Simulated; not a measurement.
ZnSe (Stilleite):

```
Se Zn
1.0
     0.00000    2.83380    2.83380
     2.83380    0.00000    2.83380
     2.83380    2.83380    0.00000
Se Zn
1 1
Direct
  0.75000 0.75000 0.75000
  0.00000 0.00000 0.00000
```

Base run:

* Program: an electronic-structure code
* Functional: BLYP
* Potentials or basis: all-electron LAPW, scalar-relativistic
* Cutoff: 311 eV
* Density cutoff: 1244 eV
* Basis error allowed: 0.001 eV/atom
* k mesh: 8 × 8 × 8
* Occupations: fermi-dirac, width 0.05 eV
* Spin: no spin polarisation

Its results: band gap on the k mesh 1.23 eV, direct; pressure 5.5 GPa.

Question: After a change of settings the same cell gave: band gap on the k mesh 1.41 eV, direct; pressure 3.8 GPa. Which change was it?
A. functional from BLYP to r2SCAN
B. functional from BLYP to revPBE
C. functional from BLYP to LDA; occupations from fermi-dirac, width 0.05 eV to gaussian, width 0.1 eV

Answer: B.

Not every run made on this cell is shown here.

Run times: 4 timed runs behind this (inputs of 2 atoms) needed 16 to 43 s of wall time each, on one thread of various Arm Neoverse and Intel Xeon processors. The hosts were shared, and the program was a development build.
